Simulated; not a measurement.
# HgSe (F-43m): notebook

Aim: see how the results for HgSe move with the level of theory and the settings. Levels: PBE+D3(BJ), revPBE. Tasks: relaxation of cell and atoms.

All numbers are computed with an electronic-structure code; they aren't measurements. Logs are shortened: lines on timing, memory, paths and dates and some standing lists are left out, and cuts for length are marked.

### 1 Starting point

Symmetry: F-43m, No. 216, cubic system. Conventional cell: a = 6.078 Å, b = 6.078 Å, c = 6.078 Å, α = 90.00°, β = 90.00°, γ = 90.00°. Hg (site symmetry -43m) is surrounded by 4 Se at 2.63 Å. Around Se (site symmetry -43m) lie 4 Hg at 2.63 Å.

### 2 Relaxation of cell and atoms, PBE+D3(BJ)

Contents of input.yaml:

```yaml
crystal:
  lattice:
    - [0.0, 3.039, 3.039]
    - [3.039, 0.0, 3.039]
    - [3.039, 3.039, 0.0]
  atoms:
    - { symbol: Hg, position: [0.0, 0.0, 0.0] }
    - { symbol: Se, position: [0.75, 0.75, 0.75] }
kpoints:
  mp_grid: { grid: [8, 8, 8] }
scf:
  occupations: { method: fermi_dirac, width: 0.05 }
hamiltonian:
  xc: pbe
  dispersion: d3bj
  pseudopotentials: { kind: all_electron, lapw: { basis_error: 0.001 } }
output:
  forces: true
  stress: true
relax:
  f_tol: 0.005
  max_steps: 60
  cell: {}
```

Potentials or basis: all-electron LAPW, scalar-relativistic.

Run with:

```
> dft run input.yaml --threads 1 --pin off --max-ram 3072MiB --backend cpu --events-out ev --progress --plain --runs-dir out
```

Standard output:

```text
Warning: RAYON_NUM_THREADS=1 ignored (pool sized by the plan → 1); use --threads N
The last accepted step is kept in <dir> (removed where the run ends without a failure and the disk answers)
LAPW: plane waves up to 8.873 Å⁻¹, error target 1.0e-3 eV per atom; small_component_spin mean_spin; Se in spheres of 1.223 Å, 24 of its electrons in bands, Dirac shells []; Hg in spheres of 1.330 Å, 44 of its electrons in bands, Dirac shells [] (how accurate: hamiltonian.pseudopotentials.lapw.basis_error, Limitations)
Engine: dft, x86_64-unknown-linux-gnu
Pseudopotentials: kind: all_electron
Pseudopotential: Hg, LAPW, valence charge 44, lapw/all_electron/scalar/gaussian/Hg, Koelling and Harmon's equation, gaussian nucleus
Pseudopotential: Se, LAPW, valence charge 24, lapw/all_electron/scalar/gaussian/Se, Koelling and Harmon's equation, gaussian nucleus
Functional definition: PBE
  parameter kappa = 0.804
  parameter beta = 0.06672455060314922
  exchange = pbe_x(kappa = kappa, mu = beta*pi^2/3)
  correlation = pbe_c(beta = beta)
Crystal: 2 atoms, lattice volume = 56.133 Å³
Basis set: ecut = 299.9936491881002 eV, 645 PW (Γ), exchange–correlation at level 2
Bands: 41, of which v1, the nominal top of the filled ones, is band 34 counted from 1 (33 counted from 0)
Symmetry: 24 space group operations
Space group: F-43m (ITA 216), of the structure as read, at distance tolerance 3.8e-5 Å
k-points: 29 of 512 (time reversal used)
Non-local potential: Hg, projectors of the file, none
Non-local potential: Se, projectors of the file, none
Initial density: superposition of atomic densities (chi_scale 0.1, normalization cell, long waves kept (reshape's long-wave potential 0.00 eV rms))
Initial wavefunctions: plane waves of lowest kinetic energy (no species holds an atomic orbital)
Functional: x = pbe(κ = 0.804, μ = 0.2195149727645171), c = pbe(β = 0.06672455060314922)
iter 1 solved again at ethr=1.15e-3 eV; its pass at ethr=1.00e-1 eV (dr2=7.82e-1 eV) is discarded
SCF iter   1: F=—  HF=-599956.856491 eV  |F-HF|=—  |Δ(HF+E_count)|=         —  Δρ=2.65e-2  dr2=7.83e-1  ethr=1.15e-3  ⟨swp⟩=2.0  Hψ=7339  notcnv=0
preconditioner: auto → none  [insulator: Δε(μ)=0.707 eV  Ē_g=13.348 eV  σ=0.050 eV  W_gap=0.76  n_scr=14 (ndim 8)  ℏωp=21.0 eV  f_vac=0.331  D(μ)=0.06/eV (n_scr^D=0)  ε∞_Penn≈3.5]
iter 2 solved again at ethr=4.52e-5 eV; its pass at ethr=1.15e-3 eV (dr2=3.07e-2 eV) is discarded
SCF iter   2: F=—  HF=-599956.592222 eV  |F-HF|=—  |Δ(HF+E_count)|=   2.64e-1  Δρ=7.32e-3  dr2=3.08e-2  ethr=4.52e-5  ⟨swp⟩=2.0  Hψ=6143  notcnv=0
SCF iter   3: F=—  HF=-599956.548095 eV  |F-HF|=—  |Δ(HF+E_count)|=   4.41e-2  Δρ=4.24e-3  dr2=8.72e-3  ethr=4.52e-5  ⟨swp⟩=2.1  Hψ=3653  notcnv=0
SCF iter   4: F=—  HF=-599956.547887 eV  |F-HF|=—  |Δ(HF+E_count)|=         —  Δρ=1.20e-3  dr2=5.92e-4  ethr=1.28e-5  ⟨swp⟩=2.0  Hψ=3447  notcnv=0
the basis was enlarged: its passes take 46.0 KiB over the memory plan, 1 of 1 planned eigensolver slots
SCF iter   5: F=—  HF=-599956.547940 eV  |F-HF|=—  |Δ(HF+E_count)|=   5.38e-5  Δρ=1.64e-4  dr2=8.07e-6  ethr=8.70e-7  ⟨swp⟩=2.0  Hψ=3448  notcnv=0
SCF iter   6: F=—  HF=-599956.547947 eV  |F-HF|=—  |Δ(HF+E_count)|=   6.26e-6  Δρ=4.20e-5  dr2=7.46e-7  ethr=1.19e-8  ⟨swp⟩=3.0  Hψ=3500  notcnv=0
SCF iter   7: F=-599956.547948 eV  HF=-599956.547948 eV  |F-HF|=8.18e-8  |Δ(HF+E_count)|=   1.21e-6  Δρ=9.23e-6  dr2=3.03e-8  ethr=1.10e-9  ⟨swp⟩=3.0  Hψ=3630  notcnv=0
SCF 1 converged in 7 iterations: F = -599956.547948 eV  dr2 = 3.03e-8
relax step   1: F+E_penalty+E_count = -599956.54794791 eV  Δ(F+E_penalty+E_count) = +0.000e0 eV  max|allowed force component| = 1.573e-16 eV/Å  Δτ_max = 0.0000 Å  P = +2.537 GPa  Ω = 56.133 Å³  (7 SCF iters, accepted)
Crystal: 2 atoms, lattice volume = 59.649 Å³
Basis set: ecut = 288.08858223434265 eV, 645 PW (Γ), exchange–correlation at level 2
Initial density: handed on by an earlier stage of this run
Initial wavefunctions: those handed on with the density
iter 1 solved again at ethr=1.96e-7 eV; its pass at ethr=1.00e-1 eV (dr2=1.33e-4 eV) is discarded
SCF iter   1: F=—  HF=-599956.566303 eV  |F-HF|=—  |Δ(HF+E_count)|=         —  Δρ=3.40e-4  dr2=1.31e-4  ethr=1.96e-7  ⟨swp⟩=4.3  Hψ=6347  notcnv=0
preconditioner: auto → none  [insulator: Δε(μ)=0.578 eV  Ē_g=13.402 eV  σ=0.050 eV  W_gap=0.78  n_scr=14 (ndim 8)  ℏωp=20.4 eV  f_vac=0.352  D(μ)=0.07/eV (n_scr^D=0)  ε∞_Penn≈3.3]
SCF iter   2: F=—  HF=-599956.566318 eV  |F-HF|=—  |Δ(HF+E_count)|=   1.45e-5  Δρ=1.66e-4  dr2=2.47e-5  ethr=1.92e-7  ⟨swp⟩=2.0  Hψ=3453  notcnv=0
SCF iter   3: F=—  HF=-599956.566335 eV  |F-HF|=—  |Δ(HF+E_count)|=   1.72e-5  Δρ=5.24e-5  dr2=3.50e-6  ethr=3.64e-8  ⟨swp⟩=3.0  Hψ=3525  notcnv=0
iter 4 solved again at ethr=2.39e-10 eV; its pass at ethr=5.15e-9 eV (dr2=1.62e-7 eV) is discarded
SCF iter   4: F=—  HF=-599956.566332 eV  |F-HF|=—  |Δ(HF+E_count)|=   2.70e-6  Δρ=1.60e-5  dr2=1.63e-7  ethr=2.39e-10  ⟨swp⟩=2.0  Hψ=5892  notcnv=0
SCF iter   5: F=-599956.566333 eV  HF=-599956.566333 eV  |F-HF|=1.97e-8  |Δ(HF+E_count)|=   1.56e-7  Δρ=4.50e-6  dr2=9.38e-9  ethr=2.39e-10  ⟨swp⟩=3.0  Hψ=3545  notcnv=0
SCF 2 converged in 5 iterations: F = -599956.566333 eV  dr2 = 9.38e-9
relax step   2: F+E_penalty+E_count = -599956.56633265 eV  Δ(F+E_penalty+E_count) = -1.838e-2 eV  max|allowed force component| = 1.804e-16 eV/Å  Δτ_max = 0.0000 Å  P = -0.669 GPa  Ω = 59.649 Å³  (5 SCF iters, accepted)
Crystal: 2 atoms, lattice volume = 58.880 Å³
Basis set: ecut = 290.59151587245486 eV, 645 PW (Γ), exchange–correlation at level 2
iter 1 solved again at ethr=9.01e-9 eV; its pass at ethr=1.00e-1 eV (dr2=6.13e-6 eV) is discarded
SCF iter   1: F=—  HF=-599956.568106 eV  |F-HF|=—  |Δ(HF+E_count)|=         —  Δρ=7.47e-5  dr2=6.37e-6  ethr=9.01e-9  ⟨swp⟩=5.0  Hψ=6427  notcnv=0
preconditioner: auto → none  [insulator: Δε(μ)=0.586 eV  Ē_g=13.475 eV  σ=0.050 eV  W_gap=0.77  n_scr=14 (ndim 8)  ℏωp=20.5 eV  f_vac=0.348  D(μ)=0.07/eV (n_scr^D=0)  ε∞_Penn≈3.3]
SCF iter   2: F=—  HF=-599956.568106 eV  |F-HF|=—  |Δ(HF+E_count)|=   3.75e-7  Δρ=3.47e-5  dr2=1.03e-6  ethr=9.01e-9  ⟨swp⟩=2.0  Hψ=3453  notcnv=0
SCF iter   3: F=—  HF=-599956.568107 eV  |F-HF|=—  |Δ(HF+E_count)|=   4.65e-7  Δρ=1.31e-5  dr2=2.09e-7  ethr=1.52e-9  ⟨swp⟩=3.0  Hψ=3509  notcnv=0
iter 4 solved again at ethr=1.16e-11 eV; its pass at ethr=3.07e-10 eV (dr2=7.86e-9 eV) is discarded
SCF iter   4: F=-599956.568106 eV  HF=-599956.568106 eV  |F-HF|=1.75e-9  |Δ(HF+E_count)|=   9.65e-8  Δρ=3.65e-6  dr2=7.88e-9  ethr=1.16e-11  ⟨swp⟩=2.0  Hψ=5892  notcnv=0
SCF 3 converged in 4 iterations: F = -599956.568106 eV  dr2 = 7.88e-9
relax step   3: F+E_penalty+E_count = -599956.56810642 eV  Δ(F+E_penalty+E_count) = -1.774e-3 eV  max|allowed force component| = 1.156e-16 eV/Å  Δτ_max = 0.0000 Å  P = -0.063 GPa  Ω = 58.880 Å³  (4 SCF iters, accepted)
Crystal: 2 atoms, lattice volume = 58.806 Å³
Basis set: ecut = 290.8351297489748 eV, 645 PW (Γ), exchange–correlation at level 2
iter 1 solved again at ethr=1.25e-10 eV; its pass at ethr=1.00e-1 eV (dr2=8.50e-8 eV) is discarded
SCF iter   1: F=—  HF=-599956.568121 eV  |F-HF|=—  |Δ(HF+E_count)|=         —  Δρ=9.48e-6  dr2=7.70e-8  ethr=1.25e-10  ⟨swp⟩=5.2  Hψ=6267  notcnv=0
preconditioner: auto → none  [insulator: Δε(μ)=0.587 eV  Ē_g=13.481 eV  σ=0.050 eV  W_gap=0.77  n_scr=14 (ndim 8)  ℏωp=20.5 eV  f_vac=0.348  D(μ)=0.07/eV (n_scr^D=0)  ε∞_Penn≈3.3]
SCF iter   2: F=-599956.568121 eV  HF=-599956.568121 eV  |F-HF|=1.76e-8  |Δ(HF+E_count)|=   1.20e-7  Δρ=4.95e-6  dr2=1.86e-8  ethr=1.13e-10  ⟨swp⟩=2.7  Hψ=3474  notcnv=0
SCF 4 converged in 2 iterations: F = -599956.568121 eV  dr2 = 1.86e-8
relax step   4: F+E_penalty+E_count = -599956.56812133 eV  Δ(F+E_penalty+E_count) = -1.492e-5 eV  max|allowed force component| = 1.434e-16 eV/Å  Δτ_max = 0.0000 Å  P = -0.002 GPa  Ω = 58.806 Å³  (2 SCF iters, accepted)
iter 1 solved again at ethr=2.74e-11 eV; its pass at ethr=1.00e-1 eV (dr2=1.86e-8 eV) is discarded
SCF iter   1: F=—  HF=-599956.568122 eV  |F-HF|=—  |Δ(HF+E_count)|=         —  Δρ=4.96e-6  dr2=1.86e-8  ethr=2.74e-11  ⟨swp⟩=3.0  Hψ=5727  notcnv=0
SCF iter   2: F=-599956.568121 eV  HF=-599956.568121 eV  |F-HF|=6.52e-9  |Δ(HF+E_count)|=   1.34e-7  Δρ=2.66e-6  dr2=5.12e-9  ethr=2.74e-11  ⟨swp⟩=3.0  Hψ=3490  notcnv=0
SCF 5 converged in 2 iterations: F = -599956.568121 eV  dr2 = 5.12e-9
relax step   5: F+E_penalty+E_count = -599956.56812144 eV  Δ(F+E_penalty+E_count) = -1.095e-7 eV  max|allowed force component| = 1.434e-16 eV/Å  Δτ_max = 0.0000 Å  P = -0.002 GPa  Ω = 58.806 Å³  stress off target by 1.86e-3 GPa  SCF on the basis re-selected at this cell (its energy is not comparable with the rows above)  (2 SCF iters)
basis re-selected at this cell: Δ(F+E_penalty+E_count) = -1.095e-7 eV, ΔP = +0.000 GPa vs the last step (what re-selecting the basis moved, after the strain that the cell walked since its last selection, with what the two solves' SCF thresholds leave and, on support functions, any second-order correction that the steps lacked; it is no measure of the basis error at this ecutwfc). This SCF's stress stands 1.86e-3 GPa from its target on what of the cell is left free (relax.cell.stress_tol is 5.00e-2 GPa) and its largest allowed force component is 1.43e-16 eV/Å (relax.f_tol is 5.00e-3 eV/Å): within both
SCF converged after 2 iterations
Free energy (F): -599956.568121 eV
Harris-Foulkes:  -599956.568121 eV  (|F-HF|=6.52e-9)
Internal energy: -599956.567480 eV  (E = F + TS)
E sigma→0 (E₀):  -599956.567801 eV
Entropy (-TS):   -0.000641 eV (-0.321 meV/atom)
Fermi energy:    9.698543 eV
--- Per-component energies (eV) ---
  E_band       = -6563.435636
  E_kinetic    = 678423.684185
  E_xc         = -12531.382255
  E_electrostatic = -1265848.231863  (all electrons and nuclei)
  E_disp       = -0.637547  (pairwise vdW)
  E_smearing   = -0.000641  (= −TS)
  E_closure    = 0.000000  (closes the sum)
  E_atoms      = -599951.844418  (free atoms, spherical and without spin; not in F)
  Σ components = -599956.568121   (vs F -599956.568121, Δ=0.00e0)
  Basis errors (estimates in eV, not in F): energy 4.0e-4 per atom: plane waves 3.7e-4 (2.2e-4 summed), levels above the bands 5.4e-89, relativity 7.2e-8, radial functions 3.0e-5, core shells 5.6e-8; eigenvalues (radial functions only) 7.5e-7; not estimated: angular momenta, meshes, grids; target (lapw.basis_error) 1.0e-3; muffin-tin radii Se 1.242 Å, Hg 1.351 Å
--- Forces (eV/Å), atoms counted from 1 ---
  atom   1  Hg     0.00000000    -0.00000000    -0.00000000
  atom   2  Se    -0.00000000     0.00000000     0.00000000
  max |Σ_I F_I| component: 2.78e-17 eV/Å
--- Stress (GPa, compression-positive) ---
       -0.001865      -0.000000      -0.000000
       -0.000000      -0.001865      -0.000000
       -0.000000      -0.000000      -0.001865
  P = ⅓ Tr σ = -0.0019 GPa (-0.019 kbar)
--- Relaxed structure (4 steps of the walk, 4 accepted, 1 SCFs on fresh bases) ---
  F+E_penalty+E_count = -599956.56812144 eV   max|allowed force component| = 1.434e-16 eV/Å   (the final SCF, on the basis selected at the relaxed cell)
  cell:  # Å, volume = 58.8058 Å³
    - [1.1662974006243014e-33, 3.0864788036082795, 3.0864788036082795]
    - [3.0864788036082795, -7.133155051960177e-33, 3.0864788036082795]
    - [3.0864788036082795, 3.0864788036082795, -5.559958934806854e-33]
  atoms:
    - { symbol: Hg, position: [1.0139808854950896e-33, -4.964281418569709e-34, -9.506070801516459e-35] }
    - { symbol: Se, position: [0.75, 0.75, 0.75] }
```

Wall time 97 s (1 thread of Intel Xeon at 2.50GHz (Skylake/Cascade Lake), shared host); peak memory 0.38 GiB.

What came out:

| Quantity | Value |
| --- | --- |
| Free energy | -599956.5681 eV |
| Relaxed volume | 29.40 Å³/atom |
| Relaxed cell | a = 4.365 Å, b = 4.365 Å, c = 4.365 Å, α = 60.00°, β = 60.00°, γ = 60.00° |
| Space group after relaxing (to 0.05 Å) | F-43m (No. 216) |
| Energy gained by relaxing | 10.1 meV/atom |
| Ionic steps | 5 |
| Pressure after relaxing | 0.0 GPa |

Step by step:
| step | energy change (eV) | largest force (eV/Å) | volume (Å³) |
| --- | --- | --- | --- |
| 1 | 0.0000 | 0.0000 | 56.13 |
| 2 | -0.0184 | 0.0000 | 59.65 |
| 3 | -0.0202 | 0.0000 | 58.88 |
| 4 | -0.0202 | 0.0000 | 58.81 |
| 5 | -0.0202 | 0.0000 | 58.81 |

Final structure:
```
Hg Se
1.0
     0.00000    3.08648    3.08648
     3.08648    0.00000    3.08648
     3.08648    3.08648    0.00000
Hg Se
1 1
Direct
  0.00000 0.00000 0.00000
  0.75000 0.75000 0.75000
```

[end of part 1 of 2]
